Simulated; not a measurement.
Input for the program (plane-wave DFT, PAW):

```yaml
crystal:
  lattice:
    - [2.9964317064, 0.0, 0.0]
    - [0.0, 2.9964317064, 0.0]
    - [0.0, 0.0, 2.9964203005]
  atoms:
    - { symbol: V, position: [0.5, 0.5, 0.5], spin: 1.02 }
    - { symbol: Ru, position: [0.0, 0.0, 0.0], spin: -0.23 }
basis:
  ecutwfc: 500
kpoints:
  mp_grid: { grid: [14, 14, 14] }
  band_path:
    path:
      - [[0.0, 0.0, 0.0], [0.0, 0.50000063, 0.0], [0.50000063, 0.50000063, 0.0], [0.0, 0.0, 0.0], [0.50000063, 0.50000063, 0.49999873], [0.0, 0.50000063, 0.0]]
      - [[0.50000063, 0.50000063, 0.49999873], [0.50000063, 0.50000063, 0.0]]
    npoints: 14
hamiltonian:
  xc: r2scan
scf:
  occupations: { method: gaussian, width: 0.1 }
  n_extra_bands: 6
output:
  forces: true
  stress: true
  eigenvalues: true
  populations: true
  dos: { projected: true, de: 0.02, nscf_kmesh: { grid: [21, 21, 21] } }
  bader: true
  write_density: true
  write_potential: true
  elf: true
  volumetric_format: npy
magnetization:
  spin_polarized: true
checkpoint:
  read: start.run
  write: ck
  compress: false
  write_wavefunctions: false
  write_every: 100000
```

Command:
```bash
dft run input.yaml --threads 1 --pin off --max-ram 2560MiB --backend cpu --events-out ev --progress --plain --runs-dir out
```

Theory: DFT r2SCAN, scalar-relativistic, plane waves, PAW.

From the run's log, abridged:

```
Warning: crystal.lattice, of which some number shows no typed digit to judge by, misses the space group found at crystal.symmetry.tolerance 1.0e-5 by more than rounding, which is why this is a warning: the operation that it misses by the most changes a squared length by the fraction 7.61e-6, and from 1e-6 on that is taken for a strain and not for rounding. The run uses the lattice that is a stretch of the typed one, with no rotation, onto the one that keeps every operation to a double's rounding (on a very oblique basis the stretch itself rounds by more); the deck's lattice vector that moved farthest moved by 7.60e-6 Å. To run the lattice as typed, set crystal.symmetry.tolerance under 7.61e- ...
Warning: checkpoint.read: spin seed differs: saved 36a9cc3660a8…, current 095f4d714731…; the loaded state replaces the seed-built initial guess (but the starting_ns of a DFT+U solve that opens without the state's occupation matrices), so the run may converge into the producing seed's basin, or, where the symmetry group that follows from this deck's starting moments and starting_ns does not hold the saved magnetisation, lose that magnetisation at its first build. Where atoms have moved since the state was saved, this difference can also decide whether moments are moved with them. A self-consistent run of this deck without the state starts from its starting moments and, under a DFT+U term, its ...
scf.n_extra_bands = 6 over 15 filled bands (N_el = 29.0): the run solves 21 bands
Pseudopotentials: kind: paw
Pseudopotential: V, paw, valence charge 13, recommended cutoff 500 eV (meta_gga)
Pseudopotential: Ru, paw, valence charge 16, recommended cutoff 500 eV (meta_gga)
Functional definition: r2SCAN
Crystal: 2 atoms, lattice volume = 26.904 Å³
Basis set: ecut = 500 eV, 691 PW (Γ), exchange–correlation on 96×96×96 points (64 copies of the dense FFT grid, shifted against one another)
Bands: 21, of which v1, the nominal top of the filled ones, is band 15 counted from 1 (14 counted from 0)
Symmetry: 48 space group operations
Space group: Pm-3m (ITA 221), of the structure as read, at distance tolerance 3.0e-5 Å
Magnetic group: BNS 221.92 (UNI 1594), of the structure as read, at distance tolerance 3.0e-5 Å
k-points: 120 of 2744
Initial density: read from a saved state, or passed on in memory by an earlier SCF of this step, an earlier step, the calling program or the single point that the run made first
Stability of the state it starts from, as read at its close in the collinear treatment: not read, because the mixer in use, unlike msr1, does not test its closes by its own steps (another_mixer); its run was given moments
Starting moments: Σ|m| = 1.25 μB on 2 of 2 sites; this step starts from the density that it was given
Initial wavefunctions: pseudopotential atomic-orbital guess
Functional: x = r2scan, c = r2scan; τ floored in thin density (d = 2e-4 eV/Å³)
SCF iter   1: F=—  HF=-8808.400760 eV  |F-HF|=—  |Δ(HF+E_count)|=         —  Δρ=4.15e-7 (↑4.15e-7 ↓2.88e-7) dr2=9.21e-11  dr2_τ=9.84e-11  dr2_m=1.14e-11  M=0.809 μB ∫|m|=1.266 μB  β_m=1.20  ethr=6.12e-9  ⟨swp⟩=3.0  Hψ=34882  notcnv=0
SCF iter   2: F=-8808.400760 eV  HF=-8808.400760 eV  |F-HF|=4.58e-10  |Δ(HF+E_count)|=  1.13e-10  Δρ=6.34e-7 (↑6.34e-7 ↓4.83e-7) dr2=5.01e-10  dr2_τ=9.23e-12  dr2_m=2.30e-12  M=0.809 μB ∫|m|=1.266 μB  ethr=1.00e-12  ⟨swp⟩=8.4  Hψ=27304  notcnv=0
SCF 1 converged in 2 iterations: F = -8808.400760 eV  dr2 = 5.01e-10
this state was not tested for a lower state beside it, because the mixer in use, unlike msr1, does not test its closes by its own steps (another_mixer; see scf.mixing.algorithm and scf.lower_state_search)
SCF converged after 2 iterations
Magnetization: 0.8086 μB (14.9043 up, 14.0957 down)
Absolute magnetization: 1.2657 μB (∫|ρ↑−ρ↓|, with the PAW one-centre terms)
Spin contamination: 0.0653 ħ² per cell (⟨S²⟩ above its minimum at these occupations)
Per-site moments (μB) at R_I (Å): [(0.93165879, 1.07043035), (-0.21002813, 1.07043035)]
Free energy (F): -8808.400760 eV
Harris-Foulkes:  -8808.400760 eV  (|F-HF|=4.58e-10)
Internal energy: -8808.391201 eV  (E = F + TS)
E sigma→0 (E₀):  -8808.395981 eV
Entropy (-TS):   -0.009559 eV (-4.780 meV/atom)
Fermi energy:    20.719576 eV
--- Per-component energies (eV) ---
  E_band       = -236.161078
  E_kinetic    = 850.428305
  E_local      = -2158.745625  (includes V_loc(G=0)·N_el)
  E_nonlocal   = 296.264187
  E_hartree    = 814.383444
  E_xc         = -311.478515
  E_vxc        = -452.104106  (∫ρ·V_xc dr)
  E_paw        = -4599.656778  (= ΣΔE_a)
  E_vpaw       = -431.955395  (= ΣTr[D̂ρ^β])
  E_aug_tail   = 0.000262  (compensation charges beyond the density's cutoff)
  E_vtau       = 31.184457  (kinetic-family band-sum trace: ∫τ·v_τ [+ j·A + Jᵃ·Aᵃ] dr)
  E_ewald      = -3699.009745
  E_core_change = -0.576737  (= ΣΔE_core)
  E_smearing   = -0.009559  (= −TS)
--- Forces (eV/Å), atoms counted from 1 ---
  atom   1  V      0.00000000     0.00000000     0.00000000
  atom   2  Ru     0.00000000     0.00000000     0.00000000
--- Stress (GPa, compression-positive) ---
       -0.004895       0.000000       0.000000
        0.000000      -0.004895       0.000000
        0.000000       0.000000      -0.004895
  P = ⅓ Tr σ = -0.0049 GPa (-0.049 kbar)
--- Band table (eV; the first three rows and the last of 240) ---
  k-point 0 ↑: bands = ["-54.5499", "-47.2369", "-23.6869", "-23.6869", "-23.6869", "-19.8228", "-19.8228", "-19.8228", "12.2525", "14.8633", "14.8633", "18.4449", "18.4449", "18.4449", "21.4159", "21.4159", "22.6748", "22.6748", "22.6748", "30.3394", "30.3394"]
  k-point 1 ↑: bands = ["-54.5490", "-47.2364", "-23.6958", "-23.6847", "-23.6847", "-19.8334", "-19.8241", "-19.8241", "12.3676", "14.9205", "14.9466", "18.4339", "18.4339", "18.4875", "21.3164", "21.4518", "22.4875", "22.4875", "22.6138", "29.8972", "30.6521"]
  k-point 2 ↑: bands = ["-54.5463", "-47.2351", "-23.7206", "-23.6783", "-23.6783", "-19.8628", "-19.8279", "-19.8279", "12.7030", "15.0900", "15.1842", "18.4071", "18.4071", "18.6137", "21.0295", "21.5550", "22.0119", "22.0119", "22.4365", "28.7966", "31.5005"]
  k-point 119 ↓: bands = ["-54.6952", "-45.9692", "-24.0485", "-24.0485", "-24.0485", "-18.7723", "-18.7723", "-18.7723", "16.2075", "16.2075", "16.2075", "19.0305", "19.0305", "19.0305", "21.1559", "21.1559", "23.1225", "23.1225", "30.8518", "30.8518", "30.8518"]
--- Löwdin populations: 2 sites ---
  site symbol q [e]    m [muB]
     0      V     12.5761     1.0721
     1     Ru     16.1594    -0.2680
  spilling = 0.009124 (of n_electrons = 29.000000)
--- Bader charges: 2 sites ---
  site symbol charge [e]  shift [e]    m [muB]
     0      V      1.1163     0.0024     0.9779
     1     Ru     -1.1163     0.0024    -0.1694
  estimated error of the sums over rays = 4.0e-4 e
```

Self-consistency was reached.

Time: 51 s on 1 thread of Arm Neoverse V1 (shared host), peak memory 0.48 GiB.

The run starts from the saved density of an earlier one, so iterations and time are fewer than from atoms.

The state reached may not be the lowest one.